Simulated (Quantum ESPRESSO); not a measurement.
Crystal: SbAs.

```
Sb As
1.0
     2.03271    1.17359    3.71659
    -2.03271    1.17359    3.71659
     0.00000   -2.34718    3.71659
Sb As
1 1
Direct
  0.77090 0.77090 0.77090
  0.22910 0.22910 0.22910
```

The cell is a database's computed one.

Base run:

- Program: Quantum ESPRESSO 7.5
- Functional: PBEsol
- Potentials or basis: GBRV 1.5 PBEsol
- Cutoff: 612 eV
- Density cutoff: 4898 eV
- k mesh: 8 × 8 × 8
- Occupations: fermi-dirac, width 0.05 eV
- Spin: no spin polarisation

Its results: band gap on the k mesh none (metal or under the smearing width); pressure -1.7 GPa; largest force 0.128 eV/Å.

Task: The run is repeated on the same cell with these changes: functional from PBEsol to LDA; potentials or basis from GBRV 1.5 PBEsol to GBRV 1.5 LDA. What comes out?

Result: Band gap on the k mesh none (metal or under the smearing width); pressure -3.0 GPa; largest force 0.033 eV/Å.

Caveats: spin-orbit coupling is left out, which moves the levels of the heavy elements (some runs).

Wall times with 2 atoms in the input: PBEsol single point, 26 s on 2 MPI ranks of Arm Neoverse V1; LDA band structure, 44 s on 2 MPI ranks of Arm Neoverse V2. Each time covers all that its run computed. The hosts were shared with other jobs, which can slow a run.
